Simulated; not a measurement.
# FeNi: course of a relaxation

Theory: DFT PBE, scalar-relativistic, plane waves, PAW. Run with 420 eV cutoff, 16×16×12 k-mesh, Gaussian smearing of 0.10 eV, collinear spin.

What was changed: relaxed at 25 GPa.

Other phases may be more stable at this pressure.

Input:

```yaml
crystal:
  lattice:
    - [2.4167280692, 0.0, 0.0]
    - [0.0, 2.4167280692, 0.0]
    - [0.0, 0.0, 3.463657883]
  atoms:
    - { symbol: Fe, position: [0.0, 0.0, 0.0], spin: 2.79 }
    - { symbol: Ni, position: [0.5, 0.5, 0.5], spin: 0.75 }
basis:
  ecutwfc: 420
kpoints:
  mp_grid: { grid: [16, 16, 12] }
hamiltonian:
  xc: pbe
scf:
  occupations: { method: gaussian, width: 0.1 }
output:
  forces: true
  stress: true
  eigenvalues: true
  populations: true
magnetization:
  spin_polarized: true
relax:
  adjacent_minimum: "off"
  f_tol: 0.008
  max_steps: 50
  cell: { stress_tol: 0.08, p_target: 25.0 }
```

F is the free energy. Steps run on the plane waves of an earlier cell, but the last one, and at times one on the way, on a freshly chosen basis, so a repeated geometry can differ a little in energy. The relaxation lowers the enthalpy F + PV at the target pressure, so F itself can rise.

Steps:

| step | F − F(1) (eV) | largest force component (eV/Å) | V (Å³/atom) | P (GPa) |
| --- | --- | --- | --- | --- |
| 1 | 0.0000 | 0.000 | 10.115 | 26.39 |
| 2 | -0.0089 | 0.000 | 10.142 | 25.57 |
| 3 | -0.0157 | 0.000 | 10.163 | 24.91 |
| 4 | -0.0148 | 0.000 | 10.161 | 24.99 |
| 5 | -0.0149 | 0.000 | 10.161 | 24.99 |

Relaxed structure:

```cif
data_structure
_symmetry_space_group_name_H-M 'P 1'
_symmetry_Int_Tables_number 1
_cell_length_a 2.4161
_cell_length_b 2.4161
_cell_length_c 3.4810
_cell_angle_alpha 90.000
_cell_angle_beta 90.000
_cell_angle_gamma 90.000
_cell_volume 20.32
loop_
_atom_site_label
_atom_site_type_symbol
_atom_site_fract_x
_atom_site_fract_y
_atom_site_fract_z
_atom_site_occupancy
Fe1 Fe 0.00000 0.00000 0.00000 1
Ni1 Ni 0.50000 0.50000 0.50000 1
```

It takes space group P4/mmm (No. 123, tetragonal). The conventional cell has a = 2.416 Å, b = 2.416 Å, c = 3.481 Å, α = 90.00°, β = 90.00°, γ = 90.00°. Fe (site symmetry 4/mmm) is surrounded by 4 Fe at 2.42 Å and 8 Ni at 2.44 Å. Ni (site symmetry 4/mmm) has 4 Ni at 2.42 Å and 8 Fe at 2.44 Å as nearest neighbours.

The run converged. The run took roughly 2.4 core-minutes.